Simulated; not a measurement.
**Two inputs for MoS2 with phosphorus replacing Mo**

This input was run with an electronic-structure code:

```yaml
crystal:
  lattice:
    - [9.507, 0.0, 0.0]
    - [-4.7535, 8.2333035138, 0.0]
    - [0.0, 0.0, 12.324]
  atoms:
    - { symbol: P, position: [0.1111111111, 0.2222222222, 0.25] }
    - { symbol: Mo, position: [0.1111111111, 0.5555555556, 0.25] }
    - { symbol: Mo, position: [0.1111111111, 0.8888888889, 0.25] }
    - { symbol: Mo, position: [0.4444444444, 0.2222222222, 0.25] }
    - { symbol: Mo, position: [0.4444444444, 0.5555555556, 0.25] }
    - { symbol: Mo, position: [0.4444444444, 0.8888888889, 0.25] }
    - { symbol: Mo, position: [0.7777777778, 0.2222222222, 0.25] }
    - { symbol: Mo, position: [0.7777777778, 0.5555555556, 0.25] }
    - { symbol: Mo, position: [0.7777777778, 0.8888888889, 0.25] }
    - { symbol: Mo, position: [0.2222222222, 0.1111111111, 0.75] }
    - { symbol: Mo, position: [0.2222222222, 0.4444444444, 0.75] }
    - { symbol: Mo, position: [0.2222222222, 0.7777777778, 0.75] }
    - { symbol: Mo, position: [0.5555555556, 0.1111111111, 0.75] }
    - { symbol: Mo, position: [0.5555555556, 0.4444444444, 0.75] }
    - { symbol: Mo, position: [0.5555555556, 0.7777777778, 0.75] }
    - { symbol: Mo, position: [0.8888888889, 0.1111111111, 0.75] }
    - { symbol: Mo, position: [0.8888888889, 0.4444444444, 0.75] }
    - { symbol: Mo, position: [0.8888888889, 0.7777777778, 0.75] }
    - { symbol: S, position: [0.1111111111, 0.2222222222, 0.623] }
    - { symbol: S, position: [0.1111111111, 0.5555555556, 0.623] }
    - { symbol: S, position: [0.1111111111, 0.8888888889, 0.623] }
    - { symbol: S, position: [0.4444444444, 0.2222222222, 0.623] }
    - { symbol: S, position: [0.4444444444, 0.5555555556, 0.623] }
    - { symbol: S, position: [0.4444444444, 0.8888888889, 0.623] }
    - { symbol: S, position: [0.7777777778, 0.2222222222, 0.623] }
    - { symbol: S, position: [0.7777777778, 0.5555555556, 0.623] }
    - { symbol: S, position: [0.7777777778, 0.8888888889, 0.623] }
    - { symbol: S, position: [0.2222222222, 0.1111111111, 0.123] }
    - { symbol: S, position: [0.2222222222, 0.4444444444, 0.123] }
    - { symbol: S, position: [0.2222222222, 0.7777777778, 0.123] }
    - { symbol: S, position: [0.5555555556, 0.1111111111, 0.123] }
    - { symbol: S, position: [0.5555555556, 0.4444444444, 0.123] }
    - { symbol: S, position: [0.5555555556, 0.7777777778, 0.123] }
    - { symbol: S, position: [0.8888888889, 0.1111111111, 0.123] }
    - { symbol: S, position: [0.8888888889, 0.4444444444, 0.123] }
    - { symbol: S, position: [0.8888888889, 0.7777777778, 0.123] }
    - { symbol: S, position: [0.1111111111, 0.2222222222, 0.877] }
    - { symbol: S, position: [0.1111111111, 0.5555555556, 0.877] }
    - { symbol: S, position: [0.1111111111, 0.8888888889, 0.877] }
    - { symbol: S, position: [0.4444444444, 0.2222222222, 0.877] }
    - { symbol: S, position: [0.4444444444, 0.5555555556, 0.877] }
    - { symbol: S, position: [0.4444444444, 0.8888888889, 0.877] }
    - { symbol: S, position: [0.7777777778, 0.2222222222, 0.877] }
    - { symbol: S, position: [0.7777777778, 0.5555555556, 0.877] }
    - { symbol: S, position: [0.7777777778, 0.8888888889, 0.877] }
    - { symbol: S, position: [0.2222222222, 0.1111111111, 0.377] }
    - { symbol: S, position: [0.2222222222, 0.4444444444, 0.377] }
    - { symbol: S, position: [0.2222222222, 0.7777777778, 0.377] }
    - { symbol: S, position: [0.5555555556, 0.1111111111, 0.377] }
    - { symbol: S, position: [0.5555555556, 0.4444444444, 0.377] }
    - { symbol: S, position: [0.5555555556, 0.7777777778, 0.377] }
    - { symbol: S, position: [0.8888888889, 0.1111111111, 0.377] }
    - { symbol: S, position: [0.8888888889, 0.4444444444, 0.377] }
    - { symbol: S, position: [0.8888888889, 0.7777777778, 0.377] }
total_charge: 0
kpoints:
  mp_grid: { grid: [3, 3, 2] }
scf:
  occupations: { method: fermi_dirac, width: 0.15 }
hamiltonian:
  xc: pbe
  pseudopotentials: { kind: paw }
output:
  forces: true
  stress: true
  populations: true
  efg:
    quadrupole_moments_barn: { Mo: -0.022, S: -0.0694 }
    contact_densities: true
```

```sh
dft run input.yaml --threads 4 --pin off --max-ram 8192MiB --backend cpu --events-out ev --progress --plain --runs-dir out
```

It converged. Of its output the block on the nuclei alone is shown, without the SCF iterations, energies, forces and stress (one atom of each set):

```
--- PAW observables at the nuclei: V_zz in 10²¹ V/m², potentials from the cell's mean, atoms counted from 1 ---
  atom   1  P  V_zz =    -1.201071   η = 0.0000   by run symmetry: allowed
            electrostatic potential = -1494.933212 V   contact ρ = 16038.664461 e/Å³
  atom   2  Mo V_zz =    -7.839474   η = 0.2560   by run symmetry: allowed   C_q = +4.1703 MHz
            electrostatic potential = -6351.033233 V   contact ρ = 595254.572119 e/Å³
  atom   6  Mo V_zz =    -7.384840   η = 0.0000   by run symmetry: allowed   C_q = +3.9284 MHz
            electrostatic potential = -6350.979543 V   contact ρ = 595254.806370 e/Å³
  atom   8  Mo V_zz =    -7.767359   η = 0.0000   by run symmetry: allowed   C_q = +4.1319 MHz
            electrostatic potential = -6350.966762 V   contact ρ = 595254.487093 e/Å³
  atom  10  Mo V_zz =    -7.525792   η = 0.0072   by run symmetry: allowed   C_q = +4.0034 MHz
            electrostatic potential = -6350.831957 V   contact ρ = 595254.635997 e/Å³
  atom  12  Mo V_zz =    -7.422111   η = 0.0091   by run symmetry: allowed   C_q = +3.9482 MHz
            electrostatic potential = -6350.828305 V   contact ρ = 595254.573218 e/Å³
  atom  14  Mo V_zz =    -7.349202   η = 0.0088   by run symmetry: allowed   C_q = +3.9095 MHz
            electrostatic potential = -6350.823407 V   contact ρ = 595254.562322 e/Å³
  atom  19  S  V_zz =    -5.339085   η = 0.0000   by run symmetry: allowed   C_q = +8.9594 MHz
            electrostatic potential = -1636.417407 V   contact ρ = 19771.639484 e/Å³
  atom  20  S  V_zz =    -5.091386   η = 0.0064   by run symmetry: allowed   C_q = +8.5438 MHz
            electrostatic potential = -1636.386832 V   contact ρ = 19771.522829 e/Å³
  atom  24  S  V_zz =    -5.068972   η = 0.0000   by run symmetry: allowed   C_q = +8.5062 MHz
            electrostatic potential = -1636.386336 V   contact ρ = 19771.553375 e/Å³
  atom  26  S  V_zz =    -5.105672   η = 0.0000   by run symmetry: allowed   C_q = +8.5677 MHz
            electrostatic potential = -1636.383739 V   contact ρ = 19771.499173 e/Å³
  atom  28  S  V_zz =    -4.231492   η = 0.7082   by run symmetry: allowed   C_q = +7.1008 MHz
            electrostatic potential = -1636.602877 V   contact ρ = 19772.616694 e/Å³
  atom  30  S  V_zz =    -4.973208   η = 0.1058   by run symmetry: allowed   C_q = +8.3455 MHz
            electrostatic potential = -1636.534197 V   contact ρ = 19771.495188 e/Å³
  atom  32  S  V_zz =    -5.258970   η = 0.0239   by run symmetry: allowed   C_q = +8.8250 MHz
            electrostatic potential = -1636.482205 V   contact ρ = 19771.382031 e/Å³
```

Problem. Can these gradients be trusted, and how do they compare with a run on standard settings?

Solution. Only as results of these settings. Against the standard input the change is `scf.occupations.width`: 0.01 → 0.15; `total_charge`: 1 → 0. A site carries the number of its first atom; V_zz in 10²¹ V/m².

```
site  V_zz standard  η standard  V_zz here  η here
   P          -1.29        0.00      -1.20    0.00
 Mo2          -8.75        0.27      -7.84    0.26
 Mo6          -8.34        0.00      -7.38    0.00
 Mo8          -8.62        0.00      -7.77    0.00
Mo10          -7.27        0.01      -7.53    0.01
Mo12          -7.17        0.01      -7.42    0.01
Mo14          -7.05        0.01      -7.35    0.01
 S20          -4.90        0.01      -5.09    0.01
 S26          -4.88        0.00      -5.11    0.00
 S28          -4.75        0.92      -4.23    0.71
 S30          -4.70        0.15      -4.97    0.11
 S32          -5.54        0.01      -5.26    0.02
```

The largest change of V_zz is on Mo6, from -8.34 to -7.38. The whole tensor moves most on Mo2, by 1.75 along its most changed direction. In per cent, |V_zz| changes by -11 to +4 on Mo, -11 to +6 on S (all sites that start above 2). Where |V_zz| stays above 0.1, η moves most on S28, from 0.92 to 0.71. The table leaves out 2 of the 14 sites, with |V_zz| up to 5.34; their tensors move by 0.18 at most along any direction. The statements above cover all sites. The changed cell is neutral, so it isn't the same charge state. It has an odd number of electrons and no spin polarisation, so the extra carrier is shared by both spins and spread out, where a real one carries spin and can localise. SCF iterations: 12 and 12.

On the reference run: The run isn't spin-polarised, and a state with spin may lie lower. The defect repeats with the cell of 54 atoms, so it feels its images: sites between two images don't show the values beside a lone defect, and zeros or small values of η there can come from the images' arrangement. Mo and S carry a gradient in the pure host already, so the values there aren't the defect's effect alone. A uniform background compensates the cell's charge. The defect cell has no gap above 0.1 eV on its mesh, so the values can hang on the smearing and the k-mesh. Without spin–orbit coupling (the program notes it for Mo) the gradients can shift by some per cent, and by up to a factor of two, as the program warns. The neighbours have not yet relaxed around the defect (largest force 0.85 eV/Å), so a real crystal will differ.

Time and hardware: two timed runs behind this (inputs of 54 atoms) took 1.8 min of wall time each, on 4 threads of Arm Neoverse V1. The machines were shared, so the times are rough. The program was a development build.
